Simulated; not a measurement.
# NaAlBr4: field gradients at two levels of theory

Cell: a Materials Project structure (computed, not necessarily an observed phase), atoms as given.

Space group Pnma (No. 62); a = 13.8099, b = 7.5219, c = 7.5243 Å.

```
site  Wyckoff  site symmetry       x       y       z
  Na       4c            .m.  0.1542  0.2500  0.4522
  Al       4c            .m.  0.3994  0.2500  0.2005
 Br9       4c            .m.  0.4465  0.2500  0.9061
Br13       8d              1  0.3020  0.4942  0.2609
Br21       4c            .m.  0.0355  0.2500  0.1256
```

One atom of each set is listed.

First run. The numbers come from a DFT calculation (PBE, plane waves and PAW, scalar-relativistic, 420 eV cutoff, Γ-centred 2×4×4 k-points, Fermi–Dirac smearing 0.02 eV).

| site | V_zz (10²¹ V/m²) | η |
| --- | --- | --- |
| Na | 0.33 | 0.99 |
| Al | 0.61 | 0.94 |
| Br9 | 26.3 | 0.13 |
| Br13 | 26.1 | 0.49 |
| Br21 | 28.4 | 0.30 |

Second run. The same atoms and settings, except that the functional is LDA.

**Question.** Given the first result, estimate the second.

**Answer.** 

| site | V_zz | η | change of V_zz |
| --- | --- | --- | --- |
| Na | -0.29 | 0.92 | – |
| Al | 0.61 | 0.93 | 0.00 |
| Br9 | 25.8 | 0.13 | -0.47 |
| Br13 | 25.7 | 0.51 | -0.44 |
| Br21 | 28.1 | 0.31 | -0.37 |

The largest change of V_zz along a kept axis is on Br9, from 26.3 to 25.8. In per cent, |V_zz| changes by 0 on Al, -2 to -1 on Br (all sites that start above 0.5). On Na the largest principal value lies along another axis in the second run, so the two V_zz can't be compared directly.

Of two timed runs behind this (inputs of 24 atoms), the shorter took 96 s of wall time and the longer 1.8 min, on one thread of AMD EPYC 7R13 (Zen 3). Launch command: `dft run input.yaml --threads 1 --pin off --max-ram 2560MiB --backend cpu --events-out ev --progress --plain --runs-dir out`. The hosts were shared, so the times are rough. The program was a development build.
